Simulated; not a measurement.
Structures of AlPd: which is lowest?

Plane-wave DFT with scalar-relativistic PAW potentials, cutoff 500 eV, Γ-centred meshes chosen by cell and gap, Gaussian smearing with energies taken to zero width. Every cell was relaxed (cell and atoms) in a run of its own, within the symmetry of its start. Functional: r2SCAN.

Relaxed structures (starts from databases or built by putting these elements on another compound's sites):
A. R-3m, 2 atoms in the computed cell, a = 2.891 Å, c = 12.128 Å; sites (symmetry × multiplicity) Al -3m × 3, Pd -3m × 3; start: built
B. R-3m, 4 atoms in the computed cell, a = 2.887 Å, c = 25.082 Å; sites (symmetry × multiplicity) Al 3m × 6, Pd 3m × 6; start: built
C. Pm-3m, 2 atoms in the computed cell, a = 3.052 Å; sites (symmetry × multiplicity) Al m-3m × 1, Pd m-3m × 1; start: built

Rank them by energy. Could pressure change the order?

| structure | group | E − E(lowest) (meV/atom) | V (Å³/atom) | gap on mesh (eV) |
| --- | --- | --- | --- | --- |
| C | Pm-3m | 0.0 | 14.21 | 0.00 |
| A | R-3m | 168 | 14.63 | 0.00 |
| B | R-3m | 421 | 15.08 | 0.00 |

C is lowest, 168 meV/atom under A. The lowest is also the densest of these, so pressure wouldn't bring one of the others in at first order. Other structures may lie lower than all of these, and vibrations aren't counted.

Timing: 3 timed runs behind this (r2SCAN cell relaxation; inputs of 2 to 4 atoms) needed 33 s to 4.7 min of wall time each, on one thread of Intel Xeon Platinum 8488C (Sapphire Rapids) or virtual AMD Turin (Zen 5). Launch command: `dft run input.yaml --threads 1 --pin off --max-ram 2560MiB --backend cpu --events-out ev --progress --plain --runs-dir out`. The hosts were shared, so the times are rough. The program was a development build.
